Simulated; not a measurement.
PdRh under changes of volume

One of the cells (14.811 Å³/atom); the others are scaled copies at fixed shape and fractional positions:

```
Pd Rh
1.0
     1.37921    0.79629    4.49525
    -1.37921    0.79629    4.49525
     0.00000   -1.59258    4.49525
Pd Rh
1 1
Direct
  0.00000 0.00000 0.00000
  0.50000 0.50000 0.50000
```

The cell comes from a database or a generator and needn't be the stable form of this composition.

- Program: an electronic-structure code
- Functional: r2SCAN
- Potentials or basis: all-electron LAPW, scalar-relativistic
- Cutoff: 265 eV (chosen from the basis error)
- Basis error allowed: 0.001 eV/atom
- k mesh: 11 × 11 × 11
- Occupations: fermi-dirac, width 0.05 eV
- Spin: no spin polarisation

```tsv
volume (Å³/atom)	energy over the lowest point (meV/atom)	pressure (GPa)
13.922	?	?
14.218	0.00	1.4
14.515	2.00	-3.3
14.811	12.05	-7.3
15.107	29.14	-10.9
15.403	52.37	-14.0
15.699	80.97	-16.7
```

What does the run at 13.922 Å³/atom give?

Energy over the lowest point 7.18 meV/atom; pressure 6.7 GPa.

Worked out: A Birch-Murnaghan fit of order 3 (a polynomial in V^(-2/3)) to the other rows has its minimum at 14.30 Å³/atom with B0 = V·E''(V) = 232 GPa and B' = 5.4 at fixed shape and positions, which overstates the stiffness. It gives 7.22 meV/atom at 13.922 Å³/atom, against the run's 7.18, and -dE/dV = 6.6 GPa, against 6.7.

Energies are extrapolated to zero smearing.

Cost: 7 timed runs behind this (r2SCAN single point; inputs of 2 atoms) took 1.9 to 2 min of wall time each (median 1.9 min), on one thread of Arm Neoverse N1. Launch command: `dft run input.yaml --threads 1 --pin off --max-ram 3072MiB --backend cpu --events-out ev --progress --plain --runs-dir out`. The hosts were shared, and the program was a development build.
